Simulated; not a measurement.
# MoSe2: the cost of one run

Program: an electronic-structure code. Level of theory: DFT PBEsol+U (U_eff = 1 eV on Mo d), plane waves, PAW. These are calculated values, not measurements.

## (1) Starting point

It takes space group R3m (No. 160, trigonal). Conventional cell: a = 3.292 Å, b = 3.292 Å, c = 19.392 Å, α = 90.00°, β = 90.00°, γ = 120.00°. Around Mo (site symmetry 3m) lie 6 Se at 2.49 Å. Around Se (site symmetry 3m) lie 3 Mo at 2.49 Å.

Coordinates:

```cif
data_structure
_symmetry_space_group_name_H-M 'R3m:H'
_symmetry_Int_Tables_number 160
_cell_length_a 3.2920
_cell_length_b 3.2920
_cell_length_c 19.3920
_cell_angle_alpha 90.000
_cell_angle_beta 90.000
_cell_angle_gamma 120.000
_cell_volume 182.00
loop_
_atom_site_label
_atom_site_type_symbol
_atom_site_symmetry_multiplicity
_atom_site_Wyckoff_symbol
_atom_site_fract_x
_atom_site_fract_y
_atom_site_fract_z
_atom_site_occupancy
Mo1 Mo 3 a 0.00000 0.00000 0.33330 1
Se1 Se 3 a 0.66667 0.33333 0.08297 1
Se2 Se 3 a 0.33333 0.66667 0.24997 1
```

Magnetic order typed: ferromagnetic.

An earlier series on this cell reached its lowest free state from «from atoms, symmetry kept, no search», perhaps among other starts (it ended without moments).

## (2) Random orbitals: single harmonics, second filling

input.yaml reads:

```yaml
crystal:
  lattice:
    - [1.64600053, 0.95031885, 6.46399837]
    - [-1.64600053, 0.95031885, 6.46399837]
    - [0.0, -1.9006377, 6.46399837]
  atoms:
    - { symbol: Mo, position: [0.6667, 0.6667, 0.6667], spin: 0.3 }
    - { symbol: Se, position: [0.2503666667, 0.2503666667, 0.2503666667] }
    - { symbol: Se, position: [0.4167, 0.4167, 0.4167] }
basis:
  ecutwfc: 420
  ecutrho_ratio: 4
kpoints:
  mp_grid: { grid: [7, 7, 7] }
hamiltonian:
  xc: pbesol
  hubbard:
    sites:
      - { site: 0, l: d, u_eff: 1.0, starting_ns: [{ spin: up, occupation_matrix: s0up }, { spin: down, occupation_matrix: s0down }] }
    occupation_matrices:
      s0up:
        matrix:
          - [0.02, 0.0, 0.0, 0.0, 0.0]
          - [0.0, 0.02, 0.0, 0.0, 0.0]
          - [0.0, 0.0, 0.97, 0.0, 0.0]
          - [0.0, 0.0, 0.0, 0.02, 0.0]
          - [0.0, 0.0, 0.0, 0.0, 0.02]
      s0down:
        matrix:
          - [0.97, 0.0, 0.0, 0.0, 0.0]
          - [0.0, 0.02, 0.0, 0.0, 0.0]
          - [0.0, 0.0, 0.02, 0.0, 0.0]
          - [0.0, 0.0, 0.0, 0.02, 0.0]
          - [0.0, 0.0, 0.0, 0.0, 0.02]
    ns_hold: { iters: 5 }
scf:
  occupations: { method: gaussian, width: 0.05 }
  lower_state_search: "off"
  max_iter: 150
output:
  forces: true
  stress: true
  eigenvalues: true
  populations: true
  hubbard: { sites: [{ site: 0, l: d }] }
magnetization:
  spin_polarized: true
```

The typed matrices put 0.97 on the chosen orbitals and 0.02 on the others, and are held for 5 cycles.

Launch:

```
dft run input.yaml --threads 2 --pin off --max-ram 3072MiB --backend cpu --events-out ev --progress --plain --runs-dir out
```

Q: Estimate wall time and peak memory on 2 threads of Arm Neoverse V2, shared host.

About 26 s, with a peak of 0.61 GiB.
